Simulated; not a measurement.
# HgF: how the settings move a single-point run

How sensitive is a single-point run of HgF to its settings? A reference run comes first, then two runs with altered input.

Method: reference: DFT, PBE, PAW with the program's default frozen-core files, scalar-relativistic.

## 1. The system as given

Symmetry: I4/mmm, No. 139, tetragonal system. Conventional cell: a = 3.660 Å, b = 3.660 Å, c = 10.900 Å, α = 90.00°, β = 90.00°, γ = 90.00°. Around Hg (site symmetry 4mm) lie 1 F at 2.31 Å and 1 Hg at 2.42 Å. F (site symmetry 4mm) has 1 Hg at 2.31 Å as nearest neighbours.

Coordinates:

```xyz
4
Lattice="-1.8300 1.8300 5.4500 1.8300 -1.8300 5.4500 1.8300 1.8300 -5.4500" Properties=species:S:1:pos:R:3 pbc="T T T"
Hg    0.0000    0.0000    1.2099
Hg    0.0000    0.0000    9.6901
F     0.0000    0.0000    3.5207
F     0.0000    0.0000    7.3793
```

## 2. Baseline

Input file input.yaml:

```yaml
crystal:
  lattice:
    - [-1.83, 1.83, 5.45]
    - [1.83, -1.83, 5.45]
    - [1.83, 1.83, -5.45]
  atoms:
    - { symbol: Hg, position: [0.111, 0.111, 0.0] }
    - { symbol: Hg, position: [0.889, 0.889, 0.0] }
    - { symbol: F, position: [0.323, 0.323, 0.0] }
    - { symbol: F, position: [0.677, 0.677, 0.0] }
kpoints:
  mp_grid: { grid: [10, 10, 10] }
  band_path:
    path:
      - [0.0, 0.0, 0.0]
      - [0.0, 0.0, 0.5]
      - [0.25, 0.25, 0.25]
      - [0.0, 0.5, 0.0]
      - [0.0, 0.0, 0.0]
      - [0.5, 0.5, -0.5]
      - [0.2781870213, 0.7218129787, -0.2781870213]
      - [-0.2781870213, 0.2781870213, 0.2781870213]
      - [0.0, 0.0, 0.0]
    npoints: 14
scf:
  occupations: { method: fermi_dirac, width: 0.02 }
hamiltonian:
  xc: pbe
  pseudopotentials: { kind: paw }
output:
  forces: true
  stress: true
  eigenvalues: true
  efg: { contact_densities: true }
  populations: true
  bader: true
  dos: { projected: true, de: 0.2, e_range: [-14, 8] }
  write_density: true
  write_potential: true
  elf: true
  volumetric_format: npy
```

The run is started by

```bash
> dft run input.yaml --threads 1 --pin off --max-ram 4096MiB --backend cpu --events-out ev --progress --plain --runs-dir out
```

From the output:

```text
[...]
Basis set: ecut = 420 eV, 1407 PW (Γ), exchange–correlation on 90×90×90 points (8 copies of the dense FFT grid, shifted against one another)
[...]
k-points: 102 of 1000
[...]
SCF iter   1: F=—  HF=-29242.584501 eV  |F-HF|=—  |Δ(HF+E_count)|=         —  Δρ=3.09e-3  dr2=4.13e-3  ethr=1.77e-3  ⟨swp⟩=6.0  Hψ=13176  notcnv=0
preconditioner: auto → Resta (q_TF=auto, 2.595 Å⁻¹)  ε∞=5.0  [insulator: Δε(μ)=1.382 eV  Ē_g=13.316 eV  σ=0.020 eV  W_gap=1.00  n_scr=24 (ndim 8)  ℏωp=26.8 eV  f_vac=0.096  D(μ)=0.00/eV (n_scr^D=0)  ε∞_Penn≈5.0]
SCF iter   2: F=—  HF=-29242.587031 eV  |F-HF|=—  |Δ(HF+E_count)|=   2.53e-3  Δρ=1.31e-3  dr2=8.65e-4  ethr=7.64e-6  ⟨swp⟩=2.6  Hψ=6495  notcnv=0  defer=149
[...]
SCF iter   6: F=—  HF=-29242.586943 eV  |F-HF|=—  |Δ(HF+E_count)|=   9.61e-8  Δρ=2.13e-5  dr2=3.49e-7  ethr=1.01e-8  ⟨swp⟩=2.1  Hψ=4285  notcnv=0  defer=149
SCF iter   7: F=-29242.586943 eV  HF=-29242.586943 eV  |F-HF|=1.13e-9  |Δ(HF+E_count)|=   2.68e-7  Δρ=6.69e-6  dr2=2.71e-8  ethr=1.85e-10  ⟨swp⟩=12.0  Hψ=22175  notcnv=0
[...]
SCF converged after 7 iterations
Free energy (F): -29242.586943 eV
[...]
E sigma→0 (E₀):  -29242.586943 eV
Fermi energy:    8.649907 eV
[...]
  P = ⅓ Tr σ = 3.9608 GPa (39.608 kbar)
[...]
```

Wall time 35 s (1 thread of Arm Neoverse V2, shared host); peak memory 0.55 GiB.

## 3. Changed: mp_grid.grid [8, 8, 8]

Changes to input.yaml since step 2:

```diff
@@ -11,3 +11,3 @@
 kpoints:
-  mp_grid: { grid: [10, 10, 10] }
+  mp_grid: { grid: [8, 8, 8] }
   band_path:
@@ -35,7 +35 @@
   populations: true
-  bader: true
-  dos: { projected: true, de: 0.2, e_range: [-14, 8] }
-  write_density: true
-  write_potential: true
-  elf: true
-  volumetric_format: npy
```

The run is started by

```bash
> dft run input.yaml --threads 1 --pin off --max-ram 4096MiB --backend cpu --events-out ev --progress --plain --runs-dir out
```

Log, cut to the lines that bear on the results:

```text
[...]
Hg: output.efg is read without spin–orbit coupling, which moves field gradients at and beside such atoms by some per cent and up to a factor of two; PAW files take it under magnetization.noncollinear and magnetization.spin_orbit
[...]
Pseudopotentials: kind: paw
Pseudopotential: Hg, paw, valence charge 20, recommended cutoff 420 eV (normal)
Pseudopotential: F, paw, valence charge 7, recommended cutoff 420 eV (normal)
Functional definition: PBE
[...]
Crystal: 4 atoms, lattice volume = 73.006 Å³
Basis set: ecut = 420 eV, 1407 PW (Γ), FFT grids on a1+a3, a2+a3, a3, exchange–correlation on 50×50×90 points (8 copies of the dense FFT grid, shifted against one another)
Bands: 33, of which v1, the nominal top of the filled ones, is band 27 counted from 1 (26 counted from 0)
Symmetry: 16 space group operations
Space group: I4/mmm (ITA 139), of the structure as read, at distance tolerance 4.2e-5 Å
k-points: 59 of 512
[...]
SCF iter   1: F=—  HF=-29242.584477 eV  |F-HF|=—  |Δ(HF+E_count)|=         —  Δρ=3.09e-3  dr2=4.12e-3  ethr=1.77e-3  ⟨swp⟩=6.0  Hψ=7640  notcnv=0
[...]
SCF iter   7: F=-29242.586907 eV  HF=-29242.586907 eV  |F-HF|=7.24e-10  |Δ(HF+E_count)|=   2.68e-7  Δρ=6.78e-6  dr2=2.77e-8  ethr=1.85e-10  ⟨swp⟩=8.1  Hψ=7891  notcnv=0
[...]
NSCF: frozen V_eff on 113 k-points
SCF converged after 7 iterations
Free energy (F): -29242.586907 eV
[...]
E sigma→0 (E₀):  -29242.586907 eV
Fermi energy:    8.644860 eV
[...]
--- Forces (eV/Å), atoms counted from 1 ---
  atom   1  Hg     0.00000000     0.00000000     2.55376086
  atom   2  Hg     0.00000000     0.00000000    -2.55376086
  atom   3  F     -0.00000000     0.00000000    -0.66755410
  atom   4  F      0.00000000    -0.00000000     0.66755410
[...]
--- Stress (GPa, compression-positive) ---
        2.216480       0.000000       0.000000
        0.000000       2.216480       0.000000
        0.000000       0.000000       7.449487
  P = ⅓ Tr σ = 3.9608 GPa (39.608 kbar)
--- PAW observables at the nuclei: V_zz in 10²¹ V/m², potentials from the cell's mean, atoms counted from 1 ---
  atom   1  Hg V_zz =   -28.829758   η = 0.0000   by run symmetry: allowed
            electrostatic potential = -16790.103802 V   contact ρ = 14129302.683483 e/Å³
  atom   2  Hg V_zz =   -28.829758   η = 0.0000   by run symmetry: allowed
            electrostatic potential = -16790.103802 V   contact ρ = 14129302.683483 e/Å³
  atom   3  F  V_zz =    +5.317123   η = 0.0000   by run symmetry: allowed
            electrostatic potential = -742.420787 V   contact ρ = 3129.713608 e/Å³
  atom   4  F  V_zz =    +5.317123   η = 0.0000   by run symmetry: allowed
            electrostatic potential = -742.420787 V   contact ρ = 3129.713608 e/Å³
--- Band table (eV; the first three rows and the last of 59) ---
[...]
--- Löwdin populations: 4 sites ---
  site symbol       q [e]
     0     Hg     19.1451
     1     Hg     19.1451
     2      F      7.7040
     3      F      7.7040
  spilling = 0.005590 (of n_electrons = 54.000000)
```

Wall time 11 s (1 thread of Arm Neoverse V2, shared host); peak memory 0.46 GiB.

Changing the k-point mesh hardly moves the energy: 0.0 meV/atom.

## 4. Changing settings: mp_grid.grid [7, 7, 7], mp_grid.shift [0.5, 0.5, 0.5], n_extra_bands 4

Changes to input.yaml since step 2:

```diff
@@ -11,3 +11,3 @@
 kpoints:
-  mp_grid: { grid: [10, 10, 10] }
+  mp_grid: { grid: [7, 7, 7], shift: [0.5, 0.5, 0.5] }
   band_path:
@@ -26,2 +26,3 @@
   occupations: { method: fermi_dirac, width: 0.02 }
+  n_extra_bands: 4
 hamiltonian:
@@ -35,4 +36,2 @@
   populations: true
-  bader: true
-  dos: { projected: true, de: 0.2, e_range: [-14, 8] }
   write_density: true
```

The run is started by

```bash
> dft run input.yaml --threads 1 --pin off --max-ram 4096MiB --backend cpu --events-out ev --progress --plain --runs-dir out
```

Log, cut to the lines that bear on the results:

```text
scf.n_extra_bands = 4 over 27 filled bands (N_el = 54.0): the run solves 31 bands
Hg: output.efg is read without spin–orbit coupling, which moves field gradients at and beside such atoms by some per cent and up to a factor of two; PAW files take it under magnetization.noncollinear and magnetization.spin_orbit
[...]
[... 4 set-up lines as earlier in the session ...]
[...]
Crystal: 4 atoms, lattice volume = 73.006 Å³
Basis set: ecut = 420 eV, 1407 PW (Γ), exchange–correlation on 90×90×90 points (8 copies of the dense FFT grid, shifted against one another)
Bands: 31, of which v1, the nominal top of the filled ones, is band 27 counted from 1 (26 counted from 0)
[... 1 set-up line as earlier in the session ...]
[...]
  P = ⅓ Tr σ = 3.9594 GPa (39.594 kbar)
--- PAW observables at the nuclei: V_zz in 10²¹ V/m², potentials from the cell's mean, atoms counted from 1 ---
  atom   1  Hg V_zz =   -28.826699   η = 0.0000   by run symmetry: allowed
            electrostatic potential = -16790.103550 V   contact ρ = 14129302.622432 e/Å³
  atom   2  Hg V_zz =   -28.826699   η = 0.0000   by run symmetry: allowed
            electrostatic potential = -16790.103550 V   contact ρ = 14129302.622432 e/Å³
  atom   3  F  V_zz =    +5.317232   η = 0.0000   by run symmetry: allowed
            electrostatic potential = -742.421094 V   contact ρ = 3129.713543 e/Å³
  atom   4  F  V_zz =    +5.317232   η = 0.0000   by run symmetry: allowed
            electrostatic potential = -742.421094 V   contact ρ = 3129.713543 e/Å³
--- Band table (eV; the first three rows and the last of 40) ---
[...]
--- Löwdin populations: 4 sites ---
  site symbol       q [e]
     0     Hg     19.1451
     1     Hg     19.1451
     2      F      7.7040
     3      F      7.7040
  spilling = 0.005591 (of n_electrons = 54.000000)
```

Run time: 9.8 s. Hardware: 1 thread of Arm Neoverse V2, shared host; peak memory 0.47 GiB.

Changing the k-point mesh and band count hardly moves the energy: 0.0 meV/atom.

## 5. All runs together

```csv
run,ending,energy change,pressure (GPa),gap (eV),force (eV/Å),cycles,time
reference,converged,0,4.0,1.36,2.55,7,35 s
"1: mp_grid.grid [8, 8, 8]",converged,0.0 meV/atom,4.0,1.37,2.55,7,11 s
"2: mp_grid.grid [7, 7, 7], mp_grid.shift [0.5, 0.5, 0.5], n_extra_bands 4",converged,0.0 meV/atom,4.0,1.37,2.55,7,9.8 s
```

Times don't compare one to one where runs were asked for different outputs or read a saved state (see the inputs); cycles may leave out searches for a lower state.

Residual by cycle in the longest SCF loop of each run; runs are numbered as in the table. The quantity is the density residual dr2, in eV.

```csv
cycle,reference,run 1,run 2
1,0.00413,0.00412,0.00411
2,8.6e-4,8.7e-4,9.3e-4
3,1.4e-4,1.4e-4,1.5e-4
4,1.9e-5,1.9e-5,2.0e-5
5,5.4e-6,5.5e-6,6.3e-6
6,3.5e-7,3.5e-7,4.2e-7
7,2.7e-8,2.8e-8,4.2e-8
```

Of the converged runs whose energies compare with the reference's, none moves it noticeably. The gap of the reference lacks spin-orbit coupling, though the cell holds Hg.

The gaps are Kohn-Sham values of a semilocal functional, not quasiparticle or optical gaps. Such gaps usually fall short of the measured ones; spin-orbit coupling, left out here, narrows gaps with Hg, so the two errors partly cancel.
